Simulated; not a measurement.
The system is YbMn2Sb2.

```
Yb Sb Mn
1.0
     4.52200    0.00000    0.00000
    -2.26100    3.91617    0.00000
     0.00000    0.00000    7.43900
Yb Sb Mn
1 2 2
Direct
  0.00000 0.00000 0.00000
  0.66667 0.33333 0.74000
  0.33333 0.66667 0.26000
  0.66667 0.33333 0.38000
  0.33333 0.66667 0.62000
```

Program: an electronic-structure code. Alike in all runs: task single point; level PBEsol; potentials or basis built-in PAW; cell as given; cutoff (eV) 420; smearing fermi-dirac 0.05 eV. Hardware: 2 threads of Arm Neoverse V1 (shared host).

**Question.** Order these runs on this cell by their wall time, lowest first.
A. spin off; k mesh 7 × 7 × 4
B. spin non-collinear, random start; k mesh 5 × 5 × 3
C. spin collinear, ferrimagnetic start; k mesh 7 × 7 × 4

**Answer.** A (14 s), C (56 s), B (170 s).
